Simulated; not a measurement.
TiS: do energies and stresses tell the same story?

Method: DFT PBE, scalar-relativistic, plane waves, PAW.

Settings: cutoff 420 eV, Γ-centred mesh 15×15×14 on the computed 2-atom cell, Gaussian smearing of 0.10 eV; no spin polarisation.

Relaxed cell: P-6m2, a = 3.268 Å, b = 3.268 Å, c = 3.220 Å, α = 90.00°, β = 90.00°, γ = 120.00°, 2 atoms in the primitive cell. Whether it is the stable form of this composition wasn't checked.

Energies at zero smearing and pressures from the stress tensor, at volumes with shape and atoms relaxed:
```csv
V (Å³/atom),E − E(first) (meV/atom),P (GPa)
13.100,0.00,23.29
13.547,-54.46,16.00
13.993,-90.16,9.79
14.440,-109.87,4.50
14.886,-115.94,-0.01
15.333,-110.40,-3.85
15.779,-94.95,-7.12
16.375,-61.48,-10.74
```

Problem. Check P = −dE/dV between neighbouring volumes, and get the bulk modulus from the pressures alone.

Solution. With 1 eV/Å³ = 160.2 GPa:
```
middle V (Å³/atom)  −ΔE/ΔV (GPa) mean P (GPa)
            13.323        19.538        19.647
            13.770        12.807        12.898
            14.216         7.070         7.149
            14.663         2.180         2.249
            15.110        -1.989        -1.929
            15.556        -5.541        -5.487
            16.077        -9.007        -8.930
```

The two differ by 0.11 GPa at most. The mean of two end pressures misses the average over a step by about ΔV² P″/12, up to 0.10 GPa here; with that taken off 0.01 GPa remains. Around V = 14.886 Å³/atom, the two neighbours give B = −V ΔP/ΔV = 14.886 × 8.35 / 0.893 = 139.2 GPa, against B0 = 138.5 GPa from the Birch–Murnaghan fit of the energies.

A ferromagnetic start lost its moments in a first run, so spin was left out; other magnetic orders weren't tried.

Wall-clock times with 2 atoms in the input, where recorded: PBE fixed-volume relaxation (7 runs), 34 to 39 s each; PBE cell relaxation, 39 s; PBE single point, 39 s. They ran on one thread of Arm Neoverse V1. Launch command: `dft run input.yaml --threads 1 --pin off --max-ram 2560MiB --backend cpu --events-out ev --progress --plain --runs-dir out`. Each time covers all that its run computed. The hosts were shared with other jobs. The program was a development build.
